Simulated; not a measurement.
**TiGa: how the settings move a single-point run**

Question: which choices in the input matter for TiGa?

Computed with an electronic-structure code (reference: DFT, LDA, PAW with the program's default frozen-core files, scalar-relativistic, unless a step's input says otherwise).

1 further run of the same task is left out (it didn't finish). Runs told in other sessions of the task aren't counted.

### Step 1. Starting point

The structure is tetragonal, space group P4/mmm (No. 123). The conventional cell has a = 2.796 Å, b = 2.796 Å, c = 3.953 Å, α = 90.00°, β = 90.00°, γ = 90.00°. Ti (site symmetry 4/mmm) is surrounded by 8 Ga at 2.80 Å and 4 Ti at 2.80 Å. Around Ga (site symmetry 4/mmm) lie 8 Ti at 2.80 Å and 4 Ga at 2.80 Å.

As a file:

```cif
data_structure
_symmetry_space_group_name_H-M 'P 1'
_symmetry_Int_Tables_number 1
_cell_length_a 2.7960
_cell_length_b 2.7960
_cell_length_c 3.9529
_cell_angle_alpha 90.000
_cell_angle_beta 90.000
_cell_angle_gamma 90.000
_cell_volume 30.90
loop_
_atom_site_label
_atom_site_type_symbol
_atom_site_fract_x
_atom_site_fract_y
_atom_site_fract_z
_atom_site_occupancy
Ti1 Ti 0.50000 0.50000 0.50000 1
Ga1 Ga 0.00000 0.00000 0.00000 1
```

### Step 2. The reference run

Contents of input.yaml:

```yaml
crystal:
  lattice:
    - [2.7959607906, 0.0, 0.0]
    - [0.0, 2.7959607906, 0.0]
    - [0.0, 0.0, 3.95288802]
  atoms:
    - { symbol: Ti, position: [0.5, 0.5, 0.5] }
    - { symbol: Ga, position: [0.0, 0.0, 0.0] }
kpoints:
  mp_grid: { grid: [11, 11, 8] }
scf:
  occupations: { method: fermi_dirac, width: 0.05 }
hamiltonian:
  xc: lda
  pseudopotentials: { kind: paw }
output:
  forces: true
  stress: true
  eigenvalues: true
  populations: true
```

Started as:

```bash
$ dft run input.yaml --threads 1 --pin off --max-ram 2048MiB --backend cpu --events-out ev --progress --plain --runs-dir out
```

The main lines of its log:

```text
[...]
Basis set: ecut = 420 eV, 609 PW (Γ)
[...]
k-points: 105 of 968
[...]
SCF iter   1: F=—  HF=-6158.356379 eV  |F-HF|=—  |Δ(HF+E_count)|=         —  Δρ=7.83e-3  dr2=8.84e-3  ethr=1.77e-3  ⟨swp⟩=5.0  Hψ=7409  notcnv=0
preconditioner: auto → none  [metal: Δε(μ)=0.030 eV  Ē_g=12.474 eV  σ=0.050 eV  W_gap=0.15  n_scr=6 (ndim 8)  ℏωp=27.5 eV  f_vac=0.000  D(μ)=1.09/eV (n_scr^D=6)  sad-step TF]
SCF iter   2: F=—  HF=-6158.354733 eV  |F-HF|=—  |Δ(HF+E_count)|=   1.65e-3  Δρ=4.13e-3  dr2=3.29e-3  ethr=3.53e-5  ⟨swp⟩=2.9  Hψ=3811  notcnv=0
[...]
SCF iter   5: F=—  HF=-6158.354204 eV  |F-HF|=—  |Δ(HF+E_count)|=   2.59e-6  Δρ=1.84e-5  dr2=3.63e-8  ethr=2.28e-8  ⟨swp⟩=2.9  Hψ=3030  notcnv=0
SCF iter   6: F=-6158.354204 eV  HF=-6158.354204 eV  |F-HF|=1.06e-9  |Δ(HF+E_count)|=   3.66e-8  Δρ=3.83e-6  dr2=1.96e-9  ethr=1.45e-10  ⟨swp⟩=2.1  Hψ=5931  notcnv=0
[...]
SCF converged after 6 iterations
Free energy (F): -6158.354204 eV
[...]
E sigma→0 (E₀):  -6158.349433 eV
[...]
Fermi energy:    13.491139 eV
[...]
  P = ⅓ Tr σ = -7.0267 GPa (-70.267 kbar)
[...]
```

Run time: 4.1 s. Hardware: 1 thread of Arm Neoverse V1, shared host; peak memory 0.34 GiB.

### Step 3. Changing settings: occupations.method cold, occupations.width 0.3

input.yaml, as its differences from that of step 2:

```diff
@@ -11,3 +11,3 @@
 scf:
-  occupations: { method: fermi_dirac, width: 0.05 }
+  occupations: { method: cold, width: 0.3 }
 hamiltonian:
```

Started as:

```bash
$ dft run input.yaml --threads 1 --pin off --max-ram 2048MiB --backend cpu --events-out ev --progress --plain --runs-dir out
```

The program printed, shortened:

```text
[...]
Pseudopotentials: kind: paw
Pseudopotential: Ti, paw, valence charge 12, recommended cutoff 420 eV (normal)
Pseudopotential: Ga, paw, valence charge 13, recommended cutoff 420 eV (normal)
Functional definition: SPW92
[...]
Crystal: 2 atoms, lattice volume = 30.901 Å³
Basis set: ecut = 420 eV, 609 PW (Γ)
Bands: 17, of which v1, the nominal top of the filled ones, is band 13 counted from 1 (12 counted from 0)
Symmetry: 16 space group operations
Space group: P4/mmm (ITA 123), of the structure as read, at distance tolerance 3.1e-5 Å
k-points: 105 of 968
[...]
SCF iter   1: F=—  HF=-6158.345000 eV  |F-HF|=—  |Δ(HF+E_count)|=         —  Δρ=7.66e-3  dr2=8.21e-3  ethr=1.77e-3  ⟨swp⟩=4.8  Hψ=7393  notcnv=0
[...]
SCF iter   6: F=-6158.342906 eV  HF=-6158.342906 eV  |F-HF|=3.38e-10  |Δ(HF+E_count)|=   3.48e-8  S|Δr|=    0.00e0  Δρ=3.88e-6  dr2=2.27e-9  ethr=1.54e-10  ⟨swp⟩=2.0  Hψ=5934  notcnv=0
[...]
SCF converged after 6 iterations
Stability not checked: this state was not tested for a lower state beside it, because cold or Methfessel-Paxton smearing, or corrected tetrahedra, fill the levels in a way that the test cannot read (fill_not_monotonic; see scf.lower_state_search)
Free energy (F): -6158.342906 eV
[...]
E sigma→0 (E₀):  -6158.347556 eV
Entropy (-TS):   0.013950 eV (6.975 meV/atom)
Fermi energy:    13.474589 eV
[...]
--- Forces (eV/Å), atoms counted from 1 ---
  atom   1  Ti     0.00000000    -0.00000000    -0.00000000
  atom   2  Ga    -0.00000000     0.00000000     0.00000000
[...]
--- Stress (GPa, compression-positive) ---
       -7.102929       0.000000       0.000000
        0.000000      -7.102929       0.000000
        0.000000       0.000000      -7.152283
  P = ⅓ Tr σ = -7.1194 GPa (-71.194 kbar)
--- Band table (eV; the first three rows and the last of 105) ---
  k-point 0: bands = ["-42.6757", "-19.3962", "-18.9121", "-18.9121", "-1.4505", "-1.2651", "-1.0808", "-1.0808", "-1.0400", "3.1704", "11.7761", "12.5523", "13.0434", "15.6453", "15.6453", "16.6623", "20.1094"]
[...]
--- Löwdin populations: 2 sites ---
  site symbol       q [e]
     0     Ti     11.3759
     1     Ga     13.5668
  spilling = 0.002292 (of n_electrons = 25.000000)
```

Wall time 4.6 s (1 thread of Arm Neoverse V1, shared host); peak memory 0.33 GiB.

Changing the smearing moves the energy by +0.9 meV/atom (σ→0 values).

### Step 4. Changed: mp_grid.grid [9, 9, 6]

input.yaml, as its differences from that of step 2:

```diff
@@ -9,3 +9,3 @@
 kpoints:
-  mp_grid: { grid: [11, 11, 8] }
+  mp_grid: { grid: [9, 9, 6] }
 scf:
@@ -20 +20,5 @@
   populations: true
+  write_density: true
+  write_potential: true
+  elf: true
+  volumetric_format: npy
```

Started as:

```bash
$ dft run input.yaml --threads 1 --pin off --max-ram 2048MiB --backend cpu --events-out ev --progress --plain --runs-dir out
```

The program printed, shortened:

```text
[...]
Pseudopotentials: kind: paw
Pseudopotential: Ti, paw, valence charge 12, recommended cutoff 420 eV (normal)
Pseudopotential: Ga, paw, valence charge 13, recommended cutoff 420 eV (normal)
Functional definition: SPW92
[...]
Crystal: 2 atoms, lattice volume = 30.901 Å³
Basis set: ecut = 420 eV, 609 PW (Γ)
Bands: 17, of which v1, the nominal top of the filled ones, is band 13 counted from 1 (12 counted from 0)
Symmetry: 16 space group operations
Space group: P4/mmm (ITA 123), of the structure as read, at distance tolerance 3.1e-5 Å
k-points: 60 of 486
[...]
SCF iter   1: F=—  HF=-6158.352273 eV  |F-HF|=—  |Δ(HF+E_count)|=         —  Δρ=7.54e-3  dr2=6.87e-3  ethr=1.77e-3  ⟨swp⟩=5.0  Hψ=4311  notcnv=0
[...]
SCF iter   6: F=-6158.350400 eV  HF=-6158.350400 eV  |F-HF|=4.52e-10  |Δ(HF+E_count)|=   5.39e-8  Δρ=5.10e-6  dr2=5.95e-9  ethr=3.45e-10  ⟨swp⟩=5.0  Hψ=5531  notcnv=0
[...]
SCF converged after 6 iterations
Free energy (F): -6158.350400 eV
[...]
E sigma→0 (E₀):  -6158.344093 eV
Entropy (-TS):   -0.012614 eV (-6.307 meV/atom)
Fermi energy:    13.432604 eV
[...]
--- Forces (eV/Å), atoms counted from 1 ---
  atom   1  Ti     0.00000000    -0.00000000    -0.00000000
  atom   2  Ga    -0.00000000     0.00000000     0.00000000
[...]
--- Stress (GPa, compression-positive) ---
       -7.005504       0.000000       0.000000
        0.000000      -7.005504       0.000000
        0.000000       0.000000      -7.119385
  P = ⅓ Tr σ = -7.0435 GPa (-70.435 kbar)
--- Band table (eV; the first three rows and the last of 60) ---
  k-point 0: bands = ["-42.6642", "-19.3815", "-18.9028", "-18.9028", "-1.4611", "-1.2754", "-1.0913", "-1.0913", "-1.0507", "3.1669", "11.7839", "12.5591", "13.0419", "15.6550", "15.6550", "16.6705", "20.1143"]
[...]
--- Löwdin populations: 2 sites ---
  site symbol       q [e]
     0     Ti     11.3790
     1     Ga     13.5636
  spilling = 0.002296 (of n_electrons = 25.000000)
```

Run time: 2.7 s. Hardware: 1 thread of Arm Neoverse V1, shared host; peak memory 0.32 GiB.

Changing the k-point mesh moves the energy by +1.9 meV/atom. The energy is not variational in the mesh, so the sign tells nothing.

### Step 5. All runs together

| run | ending | energy change | pressure (GPa) | gap (eV) | force (eV/Å) | cycles | time |
| --- | --- | --- | --- | --- | --- | --- | --- |
| reference | converged | 0 | -7.0 | 0.00 | 0.00 | 6 | 4.1 s |
| 1: occupations.method cold, occupations.width 0.3 | converged | +0.9 meV/atom (σ→0) | -7.1 | 0.00 | 0.00 | 6 | 4.6 s |
| 2: mp_grid.grid [9, 9, 6] | converged | +1.9 meV/atom | -7.0 | 0.00 | 0.00 | 6 | 2.7 s |

Times don't compare one to one where runs were asked for different outputs or read a saved state (see the inputs); cycles may leave out searches for a lower state.

Residual by cycle in the longest SCF loop of each run; runs are numbered as in the table. The quantity is the density residual dr2, in eV.

```csv
cycle,reference,run 1,run 2
1,0.00884,0.00821,0.00687
2,0.00329,0.00297,0.00226
3,5.3e-4,4.6e-4,3.4e-4
4,5.7e-6,5.7e-6,5.5e-6
5,3.6e-8,3.9e-8,8.6e-8
6,2.0e-9,2.3e-9,6.0e-9
```

What this shows: The table holds what each change does; none stands out.
